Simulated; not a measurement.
## NbRh: checking dH/dP = V

Computed with DFT PBEsol, scalar-relativistic, plane waves, PAW. Run with 420 eV cutoff, 10×16×10 k-mesh, Gaussian smearing of 0.10 eV, no spin polarisation.

Reference structure (relaxed):

```
CELL_PARAMETERS angstrom
4.51700 0.00000 0.00000
0.00000 2.80298 0.00000
0.00000 0.00000 4.86426
ATOMIC_POSITIONS crystal
Nb 0.25000 0.00000 0.19509
Nb 0.75000 0.00000 0.80491
Rh 0.25000 0.50000 0.68668
Rh 0.75000 0.50000 0.31332
```

Cell and atoms were relaxed at each target pressure within the start's symmetry (Pmma), at zero temperature; other phases can be more stable under pressure. H = E + PV with P the target; E is the free energy at the smearing used, whose derivative the pressure is, per atom and counted from zero pressure.

```
P (GPa) V (Å³/atom) E − E0 (meV) H − H0 (meV)
      0       15.397           0.0           0.0
      2       15.273           0.8         191.4
      5       15.091           4.7         475.6
     10       14.814          17.6         942.2
     20       14.328          62.7        1851.3
     40       13.557         205.1        3589.6
```

Question: Thermodynamics gives dH/dP = V along a relaxed path. Integrate V over P by the trapezoid rule and compare with the computed enthalpies.

Answer: With 1 eV/Å³ = 160.22 GPa, each step adds the mean volume times ΔP / 160.22:
```tsv
P (GPa)	∫V dP (meV)	H − H0 (meV)	difference (meV)
2	191.4	191.4	0.0
5	475.7	475.6	0.1
10	942.3	942.2	0.1
20	1851.8	1851.3	0.5
40	3592.2	3589.6	2.6
```

V(P) curves upward, so the trapezoid rule runs high; integrating a smooth curve through the same points (P as a polynomial of degree 4 in ln V) puts that excess at about 2.7 meV at 40 GPa, against the 2.6 meV found.

Question: At 40 GPa, how much of the enthalpy change is stored energy and how much is the PV term?

Answer: E rises by 205 meV/atom and PV is 40 × 13.557 / 160.22 = 3385 meV/atom, so PV makes 94 % of ΔH. So between rival structures at high pressure a small difference in volume can outweigh the difference in energy: 1 % of this volume is worth 33.8 meV/atom at this pressure.

Question: What bulk modulus do the lowest pressures give?

Answer: From the pressures that the runs reached, -2.00 GPa (15.530 Å³) and 1.98 GPa (15.273 Å³), B = −ΔP/Δln V = 3.98 / 0.0167 = 239 GPa, a mean over that range.

Cost: 7 of the runs behind this (inputs of 4 atoms) needed 65 s to 1.8 min of wall time each (median 80 s), on one thread of Intel Xeon 6975P-C (Granite Rapids) or virtual AMD Turin (Zen 5). Among them: PBEsol cell relaxation, 1.8 min. Launch command: `dft run input.yaml --threads 1 --pin off --max-ram 2560MiB --backend cpu --events-out ev --progress --plain --runs-dir out`. The hosts were shared with other jobs. The program was a development build.
